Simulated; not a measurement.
The system is Ag3Au.

```xyz
4
Lattice="4.1111 0.0000 0.0000 0.0000 4.1111 0.0000 0.0000 0.0000 4.1111" Properties=species:S:1:pos:R:3 pbc="T T T"
Au    0.0000    0.0000    0.0000
Ag    2.0555    2.0555    0.0000
Ag    0.0000    2.0555    2.0555
Ag    2.0555    0.0000    2.0555
```

The cell comes from a database or a generator and needn't be the stable form of this composition.

- Program: an electronic-structure code
- Task: relaxation of cell and atoms
- Functional: PBEsol
- Potentials or basis: PseudoDojo standard
- Cutoff: 1116 eV
- Density cutoff: 4463 eV
- k mesh: 7 × 7 × 7
- Occupations: gaussian, width 0.1 eV
- Spin: no spin polarisation

At the start: volume 17.37 Å³/atom.

Task: Where does the relaxation end?

Result: Over 7 steps the energy falls by 10.8 meV/atom and the volume is 16.68 Å³/atom (-4.0 %); space group Pm-3m (No. 221, to 0.05 Å).

The path:
| step | energy change (eV) | largest force (eV/Å) | volume (Å³) |
| --- | --- | --- | --- |
| 1 | 0.0000 | 0.0000 | 69.48 |
| 2 | -0.0436 | 0.0000 | 67.13 |
| 3 | -0.0448 | 0.0000 | 66.73 |
| 4 | -0.0448 | 0.0000 | 66.77 |
| 5 | -0.0431 | 0.0000 | 66.77 |
| 6 | -0.0432 | 0.0000 | 66.72 |
| 7 | -0.0431 | 0.0000 | 66.72 |

Final structure:
```xyz
4
Lattice="4.0560 0.0000 0.0000 0.0000 4.0560 0.0000 0.0000 0.0000 4.0560" Properties=species:S:1:pos:R:3 pbc="T T T"
Au    0.0000    0.0000    0.0000
Ag    2.0280    2.0280    0.0000
Ag    0.0000    2.0280    2.0280
Ag    2.0280    0.0000    2.0280
```

The PBEsol cell relaxation behind this (4 atoms in its input) took 34 s of wall time on 2 threads of Arm Neoverse V2. The host was shared with other jobs. The program was a development build.
